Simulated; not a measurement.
The system is RbAlF4.

```
Rb Al F
1.0
     5.13750    0.00000    0.00000
     0.00000    5.13750    0.00000
     0.00000    0.00000    6.29120
Rb Al F
2 2 8
Direct
  0.50000 0.00000 0.50000
  0.00000 0.50000 0.50000
  0.50000 0.50000 0.00000
  0.00000 0.00000 0.00000
  0.50000 0.50000 0.27710
  0.00000 0.00000 0.72290
  0.50000 0.50000 0.72290
  0.00000 0.00000 0.27710
  0.21990 0.71990 0.00000
  0.71990 0.78010 0.00000
  0.78010 0.28010 0.00000
  0.28010 0.21990 0.00000
```

| Property | Result |
| --- | --- |
| Program | unnamed code |
| Task | single point |
| Functional | PBE |
| Potentials or basis | built-in PAW |
| Cutoff | 420 eV (not typed: the program's choice for these potentials) |
| k mesh | 5 × 5 × 4 |
| Occupations | fermi-dirac, width 0.05 eV |
| Spin | no spin polarisation |

On this cell: pressure 5.1 GPa; largest force 0.735 eV/Å; band gap on the k mesh 7.26 eV, indirect (least direct gap 7.36 eV).

The same run follows on a disturbed copy (atoms moved at random, drawn with an rms of 0.05 Å):

```
Rb Al F
1.0
     5.13750    0.00000    0.00000
     0.00000    5.13750    0.00000
     0.00000    0.00000    6.29120
Rb Al F
2 2 8
Direct
  0.50561 0.00621 0.49851
  0.99615 0.48814 0.50855
  0.49556 0.49783 0.99069
  0.00344 0.00112 0.00143
  0.49464 0.49884 0.27967
  0.00115 0.99892 0.72517
  0.50384 0.49244 0.72867
  0.00232 0.00099 0.27097
  0.21505 0.72184 0.00063
  0.71973 0.77108 0.00592
  0.78531 0.28852 0.00141
  0.28240 0.23107 0.00395
```

What does the disturbed cell give?

The energy moves by +24.4 meV/atom; pressure 6.5 GPa; largest force 3.100 eV/Å; band gap on the k mesh 7.13 eV, indirect (least direct gap 7.20 eV).

Forces in eV/Å, atoms in the order of the input:
```
Rb  -0.064 -0.168 -0.126
Rb   0.057  0.180 -0.156
Al   0.521  0.586  2.999
Al  -0.486  0.103 -0.494
F    0.006  0.040  0.210
F   -0.005  0.047 -0.804
F   -0.101  0.145 -2.674
F    0.002  0.040  1.683
F    0.316 -0.218 -0.195
F    0.080  0.700 -0.211
F    0.192 -0.439 -0.051
F   -0.519 -1.017 -0.180
```

Stress tensor (GPa, compression positive):
```
 4.76  0.24  0.08
 0.24  5.26 -0.20
 0.08 -0.20  9.51
```

Caveats: odd divisions of the mesh miss points on the zone boundary, where band edges often lie, so the gap on the mesh can be too wide.

A k mesh can miss the band edges.

Of two timed runs behind this (PBE single point; inputs of 12 atoms), the shorter took 5.4 s of wall time and the longer 19 s, on 4 threads of Arm Neoverse N1. Launch command: `dft run input.yaml --threads 4 --pin off --max-ram 11264MiB --backend cpu --events-out ev --progress --plain --runs-dir out`. The hosts were shared, so the times are rough. The program was a development build.
